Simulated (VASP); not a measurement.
The system is LaCoO3.

```
La Co O
1.0
     2.71067    1.56500    4.32848
    -2.71067    1.56500    4.32848
     0.00000   -3.13001    4.32848
La Co O
2 2 6
Direct
  0.25000 0.25000 0.25000
  0.75000 0.75000 0.75000
  0.00000 0.00000 0.00000
  0.50000 0.50000 0.50000
  0.19785 0.30215 0.75000
  0.75000 0.19785 0.30215
  0.30215 0.75000 0.19785
  0.80215 0.69785 0.25000
  0.25000 0.80215 0.69785
  0.69785 0.25000 0.80215
```

- Program: VASP 6.6.1
- Task: relaxation of cell and atoms
- Functional: PBE
- Potentials or basis: VASP PAW PBE potentials, release 64 (La, Co, O)
- Cutoff: 600 eV
- k mesh: 6 × 6 × 6
- Occupations: gaussian, width 0.03 eV
- Spin: collinear spin, ferromagnetic start
- Starting moments: [0.0, 0.0, 4.0, 4.0, 0.0, 0.0, 0.0, 0.0, 0.0, 0.0] μB

At the start: pressure 5.4 GPa; volume 11.02 Å³/atom.

Where does the relaxation end?

Over 12 steps the energy falls by 7.4 meV/atom and the volume is 11.42 Å³/atom (+3.6 %); space group R-3c (No. 167, to 0.05 Å); moment 2.87 μB per cell.

Step by step:
```csv
step,energy change (eV),largest force (eV/Å),pressure (GPa),volume (Å³)
1,0.0000,0.0653,5.41,110.17
2,-0.0347,0.1567,-3.63,116.21
3,-0.0616,0.1201,-0.11,113.81
4,-0.0616,0.1187,0.06,113.73
5,-0.0653,0.0978,0.06,113.80
6,-0.0694,0.0567,0.07,113.91
7,-0.0672,0.0340,0.20,114.14
8,-0.0703,0.0312,0.18,113.99
9,-0.0729,0.0179,-0.36,114.35
10,-0.0731,0.0141,-0.56,114.48
11,-0.0736,0.0112,0.33,113.99
12,-0.0740,0.0018,-0.06,114.19
```

Final structure:
```yaml
crystal:
  lattice:
    - [2.74560, 1.58517, 4.37270]
    - [-2.74560, 1.58517, 4.37270]
    - [0.00000, -3.17035, 4.37270]
  atoms:
    - { symbol: La, position: [0.25000, 0.25000, 0.25000] }
    - { symbol: La, position: [0.75000, 0.75000, 0.75000] }
    - { symbol: Co, position: [0.00000, 0.00000, 0.00000] }
    - { symbol: Co, position: [0.50000, 0.50000, 0.50000] }
    - { symbol: O, position: [0.19128, 0.30872, 0.75000] }
    - { symbol: O, position: [0.75000, 0.19128, 0.30872] }
    - { symbol: O, position: [0.30872, 0.75000, 0.19128] }
    - { symbol: O, position: [0.80872, 0.69128, 0.25000] }
    - { symbol: O, position: [0.25000, 0.80872, 0.69128] }
    - { symbol: O, position: [0.69128, 0.25000, 0.80872] }
```

Caveat: the moment fell far below its start of 4 μB, so a state of higher moment may lie lower in energy.

The PBE cell relaxation behind this (10 atoms in its input) took 23 min of wall time on 4 MPI ranks of AMD EPYC 9R45 (Zen 5). Launch command: `mpirun -np 4 vasp_std > vasp.out`. The host was shared with other jobs, which can slow a run.
